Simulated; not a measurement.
# Ti3Sn: one input, then a changed one

The cell is the one relaxed in the Materials Project (mp-570691), not relaxed further here; entries there can be hypothetical.

First run: DFT, PBEsol, all-electron LAPW, scalar-relativistic.

Command: `dft run input.yaml --threads 1 --pin off --max-ram 4096MiB --backend cpu --events-out ev --progress --plain --runs-dir out` The run took 68 s on 1 thread of Intel(R) Xeon(R) Processor @ 2.50GHz (Skylake/Cascade Lake) (shared host), peak memory 0.45 GiB.

```yaml
crystal:
  lattice:
    - [4.15692889, 0.0, 0.0]
    - [0.0, 4.15692889, 0.0]
    - [0.0, 0.0, 4.15692889]
  atoms:
    - { symbol: Ti, position: [0.5, 0.5, 0.0] }
    - { symbol: Ti, position: [0.5, 0.0, 0.5] }
    - { symbol: Ti, position: [0.0, 0.5, 0.5] }
    - { symbol: Sn, position: [0.0, 0.0, 0.0] }
kpoints:
  mp_grid: { grid: [8, 8, 8] }
  band_path:
    path:
      - [0.0, 0.0, 0.0]
      - [0.0, 0.5, 0.0]
      - [0.5, 0.5, 0.0]
      - [0.0, 0.0, 0.0]
      - [0.5, 0.5, 0.5]
      - [0.0, 0.5, 0.0]
      - [0.5, 0.5, 0.5]
      - [0.5, 0.5, 0.0]
    npoints: 5
scf:
  occupations: { method: fermi_dirac, width: 0.03 }
hamiltonian:
  xc: pbesol
  pseudopotentials: { kind: all_electron, lapw: { basis_error: 0.001 } }
output:
  forces: true
  stress: true
  eigenvalues: true
```

Result: converged; pressure -3.71 GPa; no gap on the k mesh; 10 SCF iterations.

No spin–orbit coupling, which matters for the heavy atoms here.

The input is then changed:

```diff
@@ -24,7 +24,9 @@
 scf:
   occupations: { method: fermi_dirac, width: 0.03 }
+  n_extra_bands: 2
 hamiltonian:
   xc: pbesol
   pseudopotentials: { kind: all_electron, lapw: { basis_error: 0.001 } }
+  hubbard: { sites: [{ species: Ti, l: d, u_eff: 3.0 }], double_counting: amf }
 output:
   forces: true
```

(1) Predict the outcome of the changed run.

Results:

(1) It converged; pressure -2.65 GPa; no gap on the k mesh; 10 SCF iterations.
